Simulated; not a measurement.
## A point defect in LiTaO$_{3}$

Theory: DFT PBE, scalar-relativistic, plane waves, PAW. Run with 420 eV cutoff, 2×2×2 k-mesh, shifted by half a step, Gaussian smearing of 0.01 eV, collinear spin in charge 0 alone.

Host crystal, relaxed:

```xyz
10
Lattice="2.5957 1.4986 4.6405 -2.5957 1.4986 4.6405 0.0000 -2.9972 4.6405" Properties=species:S:1:pos:R:3 pbc="T T T"
Li    0.0000    0.0000    9.9967
Li    0.0000    0.0000    3.0360
Ta    0.0000    0.0000    0.0026
Ta    0.0000    0.0000    6.9633
O     1.0180    1.3178    6.0026
O     1.5777   -0.1809    8.3228
O    -0.6322    1.4568    8.3228
O    -0.9455   -1.2759    8.3228
O     0.6322   -1.5405    6.0026
O    -1.6502    0.2227    6.0026
```

Supercell of 40 atoms, rows in host cell vectors: -1 1 1; 1 -1 1; 1 1 -1. Atoms relax at the host's cell, keeping the symmetry that the supercell leaves at the site. The cell is small, so energies carry finite-size errors of tenths of an eV. The host's Kohn–Sham gap is 3.80 eV. Atoms are taken from and returned to the elements' standard states. Charged cells are corrected for image charges with the computed static dielectric tensor (mean 43.2) and aligned with the host's potential at far atoms (alignment terms reach 0.04 eV; the program doubts the alignment in some charges, where it is up to 0.03 eV). No band-filling term is added, and the Fermi level counts from the host's valence band top.

Spin-orbit coupling is left out, which matters for the bands and energies of heavy elements.

The defect is an interstitial at (0.333, 0.375, 0.375) of the host cell.

| charge | E_f at the valence band top (eV) | over the neutral state (eV) | moment (μB) | largest move (Å) | atoms near the site |
| --- | --- | --- | --- | --- | --- |
| +1 | -2.07 | -4.84 | 0.00 | 1.19 | 1 O at 1.02 Å |
| 0 | 2.77 | 0.00 | 1.00 | 0.14 | 1 Ta at 1.94 Å, 1 Li at 2.04 Å, 3 O at 2.08 Å, 3 O at 2.35 Å |
| -1 | 4.84 | 2.06 | 0.00 | 0.26 | 1 Ta at 1.73 Å, 1 Li at 1.85 Å, 3 O at 2.20 Å, 3 O at 2.42 Å |

Among the charges computed the stable one is +1 at the valence band top, changing to -1 at 3.45 eV. Other sites of the defect weren't tried.

(1) Which element is it? Judge by the nearest distance in charge 0 and covalent radii.
A. H
B. Ba
C. F
D. Cl
E. O

## Answers

(1) A. The nearest neighbour is Ta at 1.94 Å, and the summed covalent radii with Ta are 3.85 Å for Ba, 2.72 Å for Cl, 2.27 Å for F, 2.01 Å for H, 2.36 Å for O, so H fits best. Bonds can miss such sums by a tenth of an ångström or more.

Timing: 8 of the runs behind this took 3.3 s to 4.6 min of wall time each (median 22 s), on 1 to 4 threads of Intel Xeon Platinum 8259CL (Skylake/Cascade Lake) or Intel Xeon Platinum 8488C (Sapphire Rapids), where recorded. Of these: PBE single point (40 atoms), 4.3 s on 4 threads; PBE relaxation (3 runs, 41 atoms), 2.3 to 4.6 min each on 4 threads. Launch command of the longest: `dft run input.yaml --threads 4 --pin off --max-ram 10240MiB --backend cpu --events-out ev --progress --plain --runs-dir out`. The times give a sense of scale, and aren't a controlled comparison. Some machines were shared, so the times are rough. The program was a development build.
